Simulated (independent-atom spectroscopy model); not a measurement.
Simulated microprobe data: single-scattering Monte Carlo (8000 tracks, Dirac elastic cross sections, Joy-Luo stopping), k-ratios against notional pure-element standards, absorption on the way out, no fluorescence or Coster-Kronig feeding. H to Be give no line.

Q: At 15 keV and take-off angle 40° a compound of density 5.886 g/cm³ gives the k-ratios Al Kα 0.362, Ir Mα 0.471. It holds only these elements. What is its simplest formula?

A: The composition follows by iterating the matrix correction: Al₉Ir₂, with mass fractions Al 38.7 %, Ir 61.3 %. The matrix corrections, mass fraction over k-ratio, are Al 1.07, Ir 1.30; the escaping fractions of the generated X-rays are Al 0.70, Ir 0.68.

Run: 2.1 s of CPU time on 1 thread of Intel(R) Xeon(R) Processor @ 2.60GHz (shared host), peak memory 0.87 GiB. The time includes the standards where they had not yet been cached.
